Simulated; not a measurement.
## Calculated with an electronic-structure code: WO₃, single run

Launch command:

```bash
dft run input.yaml --threads 1 --pin off --max-ram 2560MiB --backend cpu --events-out ev --progress --plain --runs-dir out
```

The input file (plane waves):

```yaml
crystal:
  lattice:
    - [5.558, 0.0, 0.0]
    - [0.0, 5.558, 0.0]
    - [0.0, 0.0, 3.745]
  atoms:
    - { symbol: O, position: [0.25, 0.25, 0.478] }
    - { symbol: O, position: [0.75, 0.75, 0.522] }
    - { symbol: W, position: [0.25, 0.25, 0.9271] }
    - { symbol: W, position: [0.75, 0.75, 0.0729] }
    - { symbol: O, position: [0.0, 0.0, 0.0] }
    - { symbol: O, position: [0.5, 0.0, 0.0] }
    - { symbol: O, position: [0.5, 0.5, 0.0] }
    - { symbol: O, position: [0.0, 0.5, 0.0] }
  symmetry: { tolerance: 0.0003 }
kpoints:
  mp_grid: { grid: [3, 3, 5], shift: [0, 0, 0] }
magnetization:
  spin_polarized: false
scf:
  occupations: { method: gaussian, width: 0.0169 }
  lower_state_search: standard
hamiltonian:
  pseudopotentials: { kind: paw }
  xc: pbe
basis:
  ecutwfc: 420
output:
  forces: true
  stress: true
  eigenvalues: true
```


Output (shortened):

```
Pseudopotentials: kind: paw
Pseudopotential: O, paw, valence charge 6, recommended cutoff 420 eV (normal), O.paw
Pseudopotential: W, paw, valence charge 14, recommended cutoff 420 eV (normal), W.paw
Functional definition: PBE
  exchange = pbe_x(kappa = kappa, mu = beta*pi^2/3)
  correlation = pbe_c(beta = beta)
Crystal: 8 atoms, lattice volume = 115.688 Å³
Basis set: ecut = 420 eV, 2265 PW (Γ), exchange–correlation on 80×80×54 points (8 copies of the dense FFT grid, shifted against one another)
Bands: 40, of which v1, the nominal top of the filled ones, is band 32 counted from 1 (31 counted from 0)
Symmetry: 16 space group operations
Space group: P4/nmm (ITA 129), of the structure as read, at distance tolerance 1.5e-3 Å
k-points: 9 of 45
[… 4 lines left out …]
Initial density: superposition of atomic densities (neutral atoms: chi_scale 0, normalization atom), corrected by the library's trained network
Functional: x = pbe(κ = 0.804, μ = 0.219515), c = pbe(β = 0.066725)
SCF iter   1: F=—  HF=-24175.581264 eV  Δρ=4.14e-3  dr2=7.01e-3
SCF iter   2: F=—  HF=-24175.580697 eV  Δρ=2.07e-3  dr2=1.97e-3  defer=12
SCF iter   3: F=—  HF=-24175.580898 eV  Δρ=9.41e-4  dr2=9.53e-4  defer=3
SCF iter   4: F=—  HF=-24175.580721 eV  Δρ=1.78e-4  dr2=3.79e-5  defer=3
SCF iter   5: F=—  HF=-24175.580494 eV  Δρ=8.50e-5  dr2=1.06e-5  defer=3
SCF iter   6: F=—  HF=-24175.580496 eV  Δρ=7.25e-5  dr2=4.53e-6  defer=3
SCF iter   7: F=—  HF=-24175.580495 eV  Δρ=1.87e-5  dr2=3.38e-7  defer=3
SCF iter   8: F=-24175.580496 eV  HF=-24175.580496 eV  Δρ=3.76e-6  dr2=1.17e-8
SCF 1 converged in 8 iterations: F = -24175.580496 eV  dr2 = 1.17e-8
SCF converged after 8 iterations
Free energy (F): -24175.580496 eV
Harris-Foulkes:  -24175.580496 eV  (|F-HF|=2.39e-8)
Internal energy: -24175.580496 eV  (E = F + TS)
E sigma→0 (E₀):  -24175.580496 eV
Fermi energy:    5.996942 eV
--- Per-component energies (eV) ---
  E_band       = -735.323550
  E_kinetic    = 1933.641738
  E_local      = -5533.196057  (includes V_loc(G=0)·N_el)
  E_nonlocal   = 283.149720
  E_hartree    = 2036.216043
  E_xc         = -968.306506
  E_vxc        = -1030.907617  (∫ρ·V_xc dr)
  E_paw        = -18070.671295  (= ΣΔE_a)
  E_vpaw       = -460.456743  (= ΣTr[D̂ρ^β])
  E_aug_tail   = 0.014502  (compensation charges beyond the density's cutoff)
  E_ewald      = -3856.428641
  E_smearing   = -0.000000  (= −TS)
  Σ components = -24175.580496   (vs F -24175.580496, Δ=0.00e0)
--- Forces (eV/Å), atoms counted from 1 ---
  atom   1  O      0.000000     0.000000    -2.685800
  atom   2  O      0.000000     0.000000     2.685800
  atom   3  W      0.000000     0.000000     4.314685
  atom   4  W      0.000000     0.000000    -4.314685
  atom   5  O      0.000000    -0.000000     0.000000
  atom   6  O      0.000000     0.000000     0.000000
  atom   7  O      0.000000    -0.000000    -0.000000
  atom   8  O      0.000000     0.000000     0.000000
  max |Σ_I F_I| component: 0.0 eV/Å
--- Stress (GPa, compression-positive) ---
      -18.466384       0.000000       0.000000
        0.000000     -18.466384       0.000000
        0.000000       0.000000      30.908064
  P = ⅓ Tr σ = -2.0082 GPa (-20.082 kbar)
```

Caveats: no spin-orbit coupling, though heavy elements are present.

It ran for 3.3 s on 1 thread of Arm Neoverse V1 (shared host), peak memory 0.35 GiB, from the program's own first density.
